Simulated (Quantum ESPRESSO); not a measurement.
A calculation with Quantum ESPRESSO 7.5 of AlIr (native input, structure typed inline):

The input pw.in:

```
&CONTROL
  calculation = 'scf'
  prefix = 'pwscf'
  outdir = './tmp'
  pseudo_dir = './pseudo'
  tprnfor = .true.
  tstress = .true.
  disk_io = 'low'
/
&SYSTEM
  ibrav = 0
  nat = 2
  ntyp = 2
  ecutwfc = 45
  ecutrho = 360
  nbnd = 15
  occupations = 'smearing'
  smearing = 'fd'
  degauss = 0.00367493
/
&ELECTRONS
  conv_thr = 4d-10
  electron_maxstep = 120
  mixing_beta = 0.5
/
ATOMIC_SPECIES
Ir   192.2170 ir_pbesol_v1.2.uspp.F.UPF
Al    26.9815 al_pbesol_v1.uspp.F.UPF
CELL_PARAMETERS angstrom
   2.9945548500    0.0000000000    0.0000000000
   0.0000000000    2.9945548500    0.0000000000
   0.0000000000    0.0000000000    2.9945548500
ATOMIC_POSITIONS crystal
Ir     0.5000000000    0.5000000000    0.5000000000
Al     0.0000000000    0.0000000000    0.0000000000
K_POINTS automatic
9 9 9 0 0 0
```

The input pp_density.in:

```
&INPUTPP
  prefix = 'pwscf'
  outdir = './tmp'
  filplot = 'density.dat'
  plot_num = 0
/
&PLOT
  nfile = 1
  filepp(1) = 'density.dat'
  iflag = 3
  output_format = 6
  fileout = 'density.cube'
/
```

File pp_potential.in:

```
&INPUTPP
  prefix = 'pwscf'
  outdir = './tmp'
  filplot = 'potential.dat'
  plot_num = 11
/
&PLOT
  nfile = 1
  filepp(1) = 'potential.dat'
  iflag = 3
  output_format = 6
  fileout = 'potential.cube'
/
```

Potentials or basis: GBRV 1.5 PBEsol.

Run with:

```bash
$ OMP_NUM_THREADS=1 mpirun -n 2 pw.x -nk 2 -in pw.in > pw.out
$ OMP_NUM_THREADS=1 mpirun -n 1 pp.x -in pp_density.in > pp_density.out
$ OMP_NUM_THREADS=1 mpirun -n 1 pp.x -in pp_potential.in > pp_potential.out
```

The cell comes from a database or a generator and needn't be the stable form of this composition.

Question: Write the same calculation in another form: ASE script, structure from a P1 CIF.

Answer: As run:

File run.py:

```python
import numpy as np
from ase.calculators.espresso import Espresso, EspressoProfile
from ase.io import read

atoms = read('AlIr.cif')

input_data = {
    'control': {'calculation': 'scf', 'prefix': 'pwscf', 'outdir': './tmp', 'tprnfor': True, 'tstress': True, 'disk_io': 'nowf'},
    'system': {'ecutwfc': 45.0, 'ecutrho': 360.0, 'nbnd': 15, 'occupations': 'smearing', 'smearing': 'fd', 'degauss': 0.00367493},
    'electrons': {'conv_thr': 4e-10, 'electron_maxstep': 120, 'mixing_beta': 0.5},
}
pseudopotentials = {'Al': 'al_pbesol_v1.uspp.F.UPF', 'Ir': 'ir_pbesol_v1.2.uspp.F.UPF'}
profile = EspressoProfile(command='mpirun -n 2 pw.x -nk 2', pseudo_dir='pseudo')
dft = Espresso(profile=profile, input_data=input_data, pseudopotentials=pseudopotentials, kpts=(9, 9, 9), koffset=(0, 0, 0))
atoms.calc = dft

print(f'energy {atoms.get_potential_energy():.8f} eV')
print('forces (eV/A)')
print(np.round(atoms.get_forces(), 6))
print('stress (eV/A^3, Voigt)')
print(np.round(atoms.get_stress(), 8))
print(f'Fermi level {dft.get_fermi_level():.4f} eV')
```

AlIr.cif

```cif
data_AlIr
_cell_length_a 2.99455485
_cell_length_b 2.99455485
_cell_length_c 2.99455485
_cell_angle_alpha 90.00000000
_cell_angle_beta 90.00000000
_cell_angle_gamma 90.00000000
_space_group_name_H-M_alt 'P1'
_space_group_name_Hall 'P 1'
_space_group_IT_number 1
loop_
_space_group_symop_operation_xyz
'x,y,z'
loop_
_atom_site_label
_atom_site_type_symbol
_atom_site_symmetry_multiplicity
_atom_site_Wyckoff_symbol
_atom_site_fract_x
_atom_site_fract_y
_atom_site_fract_z
_atom_site_occupancy
Ir1 Ir 1 a 0.5000000000 0.5000000000 0.5000000000 1
Al1 Al 1 a 0.0000000000 0.0000000000 0.0000000000 1
```

Potentials or basis: GBRV 1.5 PBEsol.

Run with:

```bash
$ OMP_NUM_THREADS=1 python run.py
```

Both were run:

|  | native input, structure typed inline | ASE script, structure from a P1 CIF |
| --- | --- | --- |
| Pressure | -1.3 GPa | -1.3 GPa |
| Band gap on the k mesh | none (metal or under the smearing width) | none (metal or under the smearing width) |

Keys that steer only the numerical path or the files written may differ.

Of two timed runs behind this (PBEsol single point; inputs of 2 atoms), the shorter took 8 s of wall time and the longer 9.8 s, on 2 MPI ranks of Intel Xeon Platinum 8375C (Ice Lake). The hosts were shared with other jobs, which can slow a run.
